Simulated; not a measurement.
# TaSe2 (P-3m1): notebook

One crystal, TaSe2, is run at these levels: PBEsol; tasks: band structure.

Program: an electronic-structure code. These are calculated values, not measurements. Logs are shortened: lines on timing, memory, paths and dates and some standing lists are left out, and cuts for length are marked.

### 1 The crystal as given

The structure is trigonal, space group P-3m1 (No. 164). The conventional cell has a = 3.510 Å, b = 3.510 Å, c = 6.600 Å, α = 90.00°, β = 90.00°, γ = 120.00°. Ta (site symmetry -3m) is surrounded by 6 Se at 2.60 Å. Se (site symmetry 3m) is surrounded by 3 Ta at 2.60 Å.

The cell is a database's computed one.

### 2 Band structure, PBEsol

File input.yaml:

```yaml
crystal:
  lattice:
    - [3.5098476785, 0.0, 0.0]
    - [-1.7549238393, 3.039617253, 0.0]
    - [0.0, 0.0, 6.59959885]
  atoms:
    - { symbol: Ta, position: [0.0, 0.0, 0.0] }
    - { symbol: Se, position: [0.3333333333, 0.6666666667, 0.24660727] }
    - { symbol: Se, position: [0.6666666667, 0.3333333333, 0.75339273] }
kpoints:
  mp_grid: { grid: [9, 9, 4] }
  band_path:
    path:
      - [0.0, 0.0, 0.0]
      - [0.5, 0.0, 0.0]
      - [0.3333333333, 0.3333333333, 0.0]
      - [0.0, 0.0, 0.0]
      - [0.0, 0.0, 0.5]
      - [0.5, 0.0, 0.5]
      - [0.3333333333, 0.3333333333, 0.5]
      - [0.0, 0.0, 0.5]
    npoints: 8
scf:
  occupations: { method: fermi_dirac, width: 0.05 }
hamiltonian:
  xc: pbesol
  pseudopotentials: { kind: all_electron, lapw: { basis_error: 0.002 } }
output:
  forces: true
  stress: true
  eigenvalues: true
```

Potentials or basis: all-electron LAPW, scalar-relativistic.

The run is started by

```sh
> dft run input.yaml --threads 2 --pin off --max-ram 8192MiB --backend cpu --events-out ev --progress --plain --runs-dir out
```

Standard output:

```text
Warning: RAYON_NUM_THREADS=2 ignored (pool sized by the plan → 2); use --threads N
LAPW: plane waves up to 8.428 Å⁻¹, error target 2.0e-3 eV per atom; small_component_spin mean_spin; Se in spheres of 1.229 Å, 24 of its electrons in bands, Dirac shells []; Ta in spheres of 1.370 Å, 43 of its electrons in bands, Dirac shells [] (how accurate: hamiltonian.pseudopotentials.lapw.basis_error, Limitations)
Engine: dft, x86_64-unknown-linux-gnu
Pseudopotentials: kind: all_electron
Pseudopotential: Ta, LAPW, valence charge 43, lapw/all_electron/scalar/gaussian/Ta, Koelling and Harmon's equation, gaussian nucleus
Pseudopotential: Se, LAPW, valence charge 24, lapw/all_electron/scalar/gaussian/Se, Koelling and Harmon's equation, gaussian nucleus
Functional definition: PBEsol
  exchange = pbesol_x
  correlation = pbesol_c
Crystal: 3 atoms, lattice volume = 70.408 Å³
Basis set: ecut = 270.65775843389844 eV, 713 PW (Γ), exchange–correlation at level 2
Bands: 55, of which v1, the nominal top of the filled ones, is band 46 counted from 1 (45 counted from 0)
Symmetry: 12 space group operations
Space group: P-3m1 (ITA 164), of the structure as read, at distance tolerance 4.1e-5 Å
k-points: 43 of 324
Non-local potential: Ta, projectors of the file, none
Non-local potential: Se, projectors of the file, none
Initial density: superposition of atomic densities (chi_scale 0.1, normalization cell, long waves kept (reshape's long-wave potential 0.40 eV rms))
Initial wavefunctions: plane waves of lowest kinetic energy (no species holds an atomic orbital)
Functional: x = pbesol(κ = 0.804, μ = 0.12345679012345678), c = pbesol(β = 0.046)
iter 1 solved again at ethr=8.82e-4 eV; its pass at ethr=1.00e-1 eV (dr2=8.03e-1 eV) is discarded
SCF iter   1: F=—  HF=-556607.732394 eV  |F-HF|=—  |Δ(HF+E_count)|=         —  Δρ=2.98e-2  dr2=8.03e-1  ethr=8.82e-4  ⟨swp⟩=2.0  Hψ=14489  notcnv=0
preconditioner: auto → LDOS  [metal: Δε(μ)=0.014 eV  Ē_g=17.382 eV  σ=0.050 eV  W_gap=0.07  n_scr=34 (ndim 8)  ℏωp=24.6 eV  f_vac=0.200  D(μ)=1.80/eV (n_scr^D=10)  β→1.0]
SCF iter   2: F=—  HF=-556607.488657 eV  |F-HF|=—  |Δ(HF+E_count)|=   2.44e-1  Δρ=1.20e-2  dr2=1.31e-1  ethr=8.82e-4  ⟨swp⟩=3.0  Hψ=7541  notcnv=0
SCF iter   3: F=—  HF=-556607.444213 eV  |F-HF|=—  |Δ(HF+E_count)|=   4.44e-2  Δρ=4.80e-3  dr2=2.27e-2  ethr=1.44e-4  ⟨swp⟩=3.0  Hψ=7499  notcnv=0
SCF iter   4: F=—  HF=-556607.394272 eV  |F-HF|=—  |Δ(HF+E_count)|=   4.99e-2  Δρ=3.00e-3  dr2=8.40e-3  ethr=2.50e-5  ⟨swp⟩=2.0  Hψ=6962  notcnv=0
iter 5 solved again at ethr=5.70e-7 eV; its pass at ethr=9.23e-6 eV (dr2=5.19e-4 eV) is discarded
SCF iter   5: F=—  HF=-556607.390395 eV  |F-HF|=—  |Δ(HF+E_count)|=         —  Δρ=8.13e-4  dr2=5.19e-4  ethr=5.70e-7  ⟨swp⟩=2.0  Hψ=11775  notcnv=0
the basis was enlarged: its passes take 150.5 KiB over the memory plan, 2 of 2 planned eigensolver slots
SCF iter   6: F=—  HF=-556607.390126 eV  |F-HF|=—  |Δ(HF+E_count)|=   2.69e-4  Δρ=1.55e-4  dr2=1.70e-5  ethr=5.70e-7  ⟨swp⟩=2.0  Hψ=6962  notcnv=0
SCF iter   7: F=—  HF=-556607.390113 eV  |F-HF|=—  |Δ(HF+E_count)|=   1.28e-5  Δρ=5.05e-5  dr2=1.77e-6  ethr=1.87e-8  ⟨swp⟩=2.0  Hψ=6964  notcnv=0
SCF iter   8: F=—  HF=-556607.390112 eV  |F-HF|=—  |Δ(HF+E_count)|=   7.17e-7  Δρ=1.91e-5  dr2=2.25e-7  ethr=1.95e-9  ⟨swp⟩=2.1  Hψ=6967  notcnv=0
SCF iter   9: F=-556607.390112 eV  HF=-556607.390112 eV  |F-HF|=1.14e-8  |Δ(HF+E_count)|=   1.25e-7  Δρ=3.79e-6  dr2=8.58e-9  ethr=2.47e-10  ⟨swp⟩=2.6  Hψ=6994  notcnv=0
SCF 1 converged in 9 iterations: F = -556607.390112 eV  dr2 = 8.58e-9
NSCF: frozen V_eff on 57 k-points
SCF converged after 9 iterations
Free energy (F): -556607.390112 eV
Harris-Foulkes:  -556607.390112 eV  (|F-HF|=1.14e-8)
Internal energy: -556607.372906 eV  (E = F + TS)
E sigma→0 (E₀):  -556607.381509 eV
Entropy (-TS):   -0.017206 eV (-5.735 meV/atom)
Fermi energy:    12.556865 eV
--- Per-component energies (eV) ---
  E_band       = -7695.847390
  E_kinetic    = 609032.217658
  E_xc         = -13196.411193
  E_electrostatic = -1152443.179370  (all electrons and nuclei)
  E_smearing   = -0.017206  (= −TS)
  E_closure    = 0.000000  (closes the sum)
  E_atoms      = -556586.843307  (free atoms, spherical and without spin; not in F)
  Σ components = -556607.390112   (vs F -556607.390112, Δ=0.00e0)
  Basis errors (estimates in eV, not in F): energy 8.1e-4 per atom: plane waves 7.4e-4 (4.3e-4 summed), levels above the bands 1.7e-79, relativity 6.3e-8, radial functions 6.7e-5, core shells 5.2e-8; eigenvalues (radial functions only) 2.1e-6; not estimated: angular momenta, meshes, grids; target (lapw.basis_error) 2.0e-3; muffin-tin radii Se 1.229 Å, Ta 1.370 Å
--- Forces (eV/Å), atoms counted from 1 ---
  atom   1  Ta    -0.00000000    -0.00000000     0.00000000
  atom   2  Se     0.00000000     0.00000000     0.02556529
  atom   3  Se     0.00000000    -0.00000000    -0.02556529
  max |Σ_I F_I| component: 2.31e-18 eV/Å
--- Stress (GPa, compression-positive) ---
       -3.409215      -0.000000       0.000000
       -0.000000      -3.409215       0.000000
        0.000000       0.000000      -0.863228
  P = ⅓ Tr σ = -2.5606 GPa (-25.606 kbar)
--- Band table (eV; the first three rows and the last of 43) ---
  k-point 0: bands = ["-383.2106", "-383.2106", "-383.1789", "-204.9968", "-204.9968", "-204.9684", "-204.9630", "-204.9630", "-195.1270", "-195.1270", "-134.7962", "-134.7962", "-134.7962", "-134.7962", "-134.7839", "-134.7839", "-56.1849", "-35.2375", "-35.2375", "-35.2370", "-35.2370", "-35.2274", "-35.2274", "-35.2272", "-35.2272", "-35.2217", "-35.2213", "-22.6511", "-22.6511", "-22.6239", "-8.0820", "-8.0641", "-8.0369", "-8.0369", "-8.0253", "-8.0200", "-8.0200", "-2.0900", "-0.7189", "6.2061", "9.3467", "9.3467", "11.2735", "12.4553", "12.4553", "12.4988", "12.7096", "12.7096", "16.4554", "16.4554", "16.6847", "17.6568", "21.6453", "21.6453", "22.8519"]
  k-point 1: bands = ["-383.2106", "-383.2106", "-383.1789", "-204.9968", "-204.9968", "-204.9684", "-204.9630", "-204.9630", "-195.1270", "-195.1270", "-134.7962", "-134.7962", "-134.7962", "-134.7962", "-134.7839", "-134.7839", "-56.1849", "-35.2375", "-35.2375", "-35.2369", "-35.2369", "-35.2274", "-35.2274", "-35.2272", "-35.2272", "-35.2216", "-35.2214", "-22.6511", "-22.6511", "-22.6239", "-8.0820", "-8.0641", "-8.0369", "-8.0369", "-8.0253", "-8.0200", "-8.0200", "-2.0170", "-0.8434", "6.5641", "9.3561", "9.3561", "10.2456", "12.4087", "12.4087", "12.7046", "12.7046", "13.0242", "16.5671", "16.5671", "17.3849", "17.7866", "21.6736", "21.7038", "21.7038"]
  k-point 2: bands = ["-383.2106", "-383.2106", "-383.1789", "-204.9968", "-204.9968", "-204.9684", "-204.9630", "-204.9630", "-195.1270", "-195.1270", "-134.7962", "-134.7962", "-134.7962", "-134.7962", "-134.7839", "-134.7839", "-56.1849", "-35.2375", "-35.2375", "-35.2369", "-35.2369", "-35.2274", "-35.2274", "-35.2272", "-35.2272", "-35.2216", "-35.2215", "-22.6511", "-22.6511", "-22.6239", "-8.0820", "-8.0641", "-8.0369", "-8.0369", "-8.0254", "-8.0200", "-8.0200", "-1.9275", "-0.9826", "7.0566", "9.3657", "9.3657", "9.3779", "12.3634", "12.3634", "12.6996", "12.6996", "13.2549", "16.6819", "16.6819", "17.8415", "18.5111", "20.5999", "21.7422", "21.7422"]
  k-point 42: bands = ["-383.2106", "-383.2106", "-383.1789", "-204.9968", "-204.9968", "-204.9684", "-204.9630", "-204.9630", "-195.1270", "-195.1270", "-134.7962", "-134.7962", "-134.7962", "-134.7962", "-134.7839", "-134.7839", "-56.1778", "-35.2372", "-35.2363", "-35.2363", "-35.2358", "-35.2275", "-35.2275", "-35.2272", "-35.2272", "-35.2204", "-35.2204", "-22.7730", "-22.7730", "-22.5815", "-8.0762", "-8.0698", "-8.0361", "-8.0361", "-8.0238", "-8.0238", "-8.0190", "-0.2692", "-0.2692", "7.4766", "7.6565", "7.6565", "9.0946", "9.3526", "9.3526", "13.8029", "13.8079", "13.8079", "17.0203", "17.0203", "19.3662", "19.6943", "19.6943", "19.7467", "23.3436"]
```

Wall time 54 s (2 threads of Intel Xeon at 2.50GHz (Skylake/Cascade Lake), shared host); peak memory 0.54 GiB.

What came out:

- Free energy: -556607.3901 eV
- Pressure: -2.6 GPa
- Largest force: 0.026 eV/Å
- Band gap along the path: none (metal or under the smearing width)

Forces on the atoms (eV/Å):
```
Ta   0.000  0.000  0.000
Se   0.000  0.000  0.026
Se   0.000  0.000 -0.026
```

Stress tensor (GPa, compression positive):
```
-3.41  0.00  0.00
 0.00 -3.41  0.00
 0.00  0.00 -0.86
```

Levels at the corners of the path, in eV from the Fermi level:
```
point  band 41  band 42  band 43  band 44  band 45  band 46  band 47  band 48  band 49  band 50
    Γ    -3.21    -3.21    -1.28    -0.10    -0.10    -0.06     0.15     0.15     3.90     3.90
    M    -4.46    -3.96    -3.28    -3.02    -1.63    -0.87     2.09     2.58     3.65     4.57
    K    -4.84    -4.84    -3.38    -3.38    -3.08     1.22     1.78     1.78     3.58     3.58
    Γ    -3.21    -3.21    -1.28    -0.10    -0.10    -0.06     0.15     0.15     3.90     3.90
    A    -3.19    -3.19    -3.18    -0.19    -0.19     0.14     0.14     0.70     4.13     4.13
    L    -4.85    -3.94    -3.37    -2.14    -1.45    -1.16     2.09     2.58     4.10     4.12
    H    -4.90    -4.90    -3.46    -3.20    -3.20     1.25     1.25     1.25     4.46     4.46
    A    -3.19    -3.19    -3.18    -0.19    -0.19     0.14     0.14     0.70     4.13     4.13
```

Caveat: spin-orbit coupling is left out, which moves the levels of the heavy elements; this functional lacks dispersion, which binds the layers, so the pressure and a relaxed spacing across them are unreliable.

### 3 Band structure, PBEsol

Edit input.yaml of step 2 so:

```diff
@@ -26,3 +26,6 @@
   xc: pbesol
-  pseudopotentials: { kind: all_electron, lapw: { basis_error: 0.002 } }
+  pseudopotentials:
+    kind: all_electron
+    lapw: { basis_error: 0.002 }
+    relativity: none
 output:
```

Potentials or basis: all-electron LAPW, non-relativistic.

The run is started by

```sh
> dft run input.yaml --threads 2 --pin off --max-ram 8192MiB --backend cpu --events-out ev --progress --plain --runs-dir out
```

Wall time 46 s (2 threads of Intel Xeon at 2.50GHz (Skylake/Cascade Lake), shared host); peak memory 0.51 GiB.

The run converged. Its results:

- Free energy: -533325.8160 eV
- Pressure: 0.5 GPa
- Largest force: 0.593 eV/Å
- Band gap along the path: none (metal or under the smearing width)

Forces in eV/Å, atoms in the order of the input:
```
Ta   0.000  0.000  0.000
Se   0.000  0.000  0.593
Se   0.000  0.000 -0.593
```

Stress tensor (GPa, compression positive):
```
-0.76  0.00  0.00
 0.00 -0.76  0.00
 0.00  0.00  2.97
```

Levels at the corners of the path, in eV from the Fermi level:
```
point  band 42  band 43  band 44  band 45  band 46  band 47  band 48  band 49  band 50  band 51
    Γ    -3.21    -1.07    -0.10    -0.01    -0.01     0.08     0.08     3.86     3.86     5.41
    M    -3.84    -3.27    -2.67    -1.36    -0.81     1.84     2.50     4.24     4.44     5.48
    K    -4.57    -3.15    -3.15    -2.73     1.30     1.69     1.69     3.50     3.50     5.75
    Γ    -3.21    -1.07    -0.10    -0.01    -0.01     0.08     0.08     3.86     3.86     5.41
    A    -3.19    -2.95    -0.02    -0.02    -0.01    -0.01     0.84     4.08     4.08     5.68
    L    -3.84    -3.35    -1.79    -1.17    -1.16     1.84     2.50     4.00     4.44     5.46
    H    -4.33    -3.14    -3.05    -3.05     1.16     1.16     1.31     4.38     4.38     7.41
    A    -3.19    -2.95    -0.02    -0.02    -0.01    -0.01     0.84     4.08     4.08     5.68
```

Caveat: relativity is left out, which matters for the heavier elements; spin-orbit coupling is left out, which moves the levels of the heavy elements; this functional lacks dispersion, which binds the layers, so the pressure and a relaxed spacing across them are unreliable.

(Continued in part 2 of 2.)
